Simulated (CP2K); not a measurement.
Crystal: HfRu.

```
Hf Ru
1.0
     3.23300    0.00000    0.00000
     0.00000    3.23300    0.00000
     0.00000    0.00000    3.23300
Hf Ru
1 1
Cartesian
  0.0000 0.0000 0.0000
  1.6165 1.6165 1.6165
```

Base run:

```yaml
Program: CP2K 2026.2
Functional: LDA
Potentials_or_basis: POTENTIAL_UZH Hf GTH-PBE-q12, Ru GTH-PBE-q16; TZVP-MOLOPT-PBE-GTH basis
Density_cutoff: 9184 eV
k_mesh: 8 × 8 × 8
Occupations: fermi-dirac, width 0.05 eV
Spin: no spin polarisation
```

Its results: band gap on the k mesh none (metal or under the smearing width); pressure -7.9 GPa.

Q: The run is repeated on the same cell with these changes: functional from LDA to vdW-DF-cx. What comes out?

A: Band gap on the k mesh none (metal or under the smearing width); pressure -3.4 GPa.

Caveats: the potentials were made for another functional, which shifts forces and pressure; the basis of atomic orbitals isn't converged, which shifts pressures, moduli and gaps; spin-orbit coupling is left out, which moves the levels of the heavy elements (some runs).

Wall times with 2 atoms in the input: LDA band structure, 47 s; vdW-DF-cx single point, 52 s. They ran on one thread of Intel Xeon 6975P-C (Granite Rapids). Launch command of the longer: `OMP_NUM_THREADS=1 cp2k.psmp -i hfru_scf.inp -o hfru_scf.out`. This isn't a like-for-like benchmark. The hosts were shared, so the times are rough.
